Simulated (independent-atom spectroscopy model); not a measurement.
**Na₂CuP: core-loss edges**

Material: Na₂CuP, density 2.91 g/cm³ (from a cell in the Crystallography Open Database). Calculated core-loss signals from Born partial cross sections, each subshell integrated from its own tabulated edge; fine structure, white lines and giant resonances are missing. The tabulated P 2p energy lies about 5 eV above that of elemental phosphorus, near the values of phosphates. Listed are K, p, d and f edges from 35 to 3200 eV; where a pair is split by more than 0.35 of the window only the lower edge is given, and overlap of windows is ignored.

Input settings:

```yaml
task: "eels"
elements: ["Na", "Cu", "P"]
counts: [2, 1, 1]
density: 2.91   # g/cm^3
beam_energy: 100   # keV
collection_angle: 10   # mrad
window: 200   # eV
```

Conditions: 100 keV beam, collection semi-angle 10 mrad, window 200 eV.

```csv
edge (eV),assignment,relative intensity,cross section (b)
75,"Cu M2,3",42.8,39800
135,"P L2,3",100.0,93000
933,"Cu L2,3",2.0,1840
1071,Na K,0.78,362
2146,P K,0.042,39.2
```
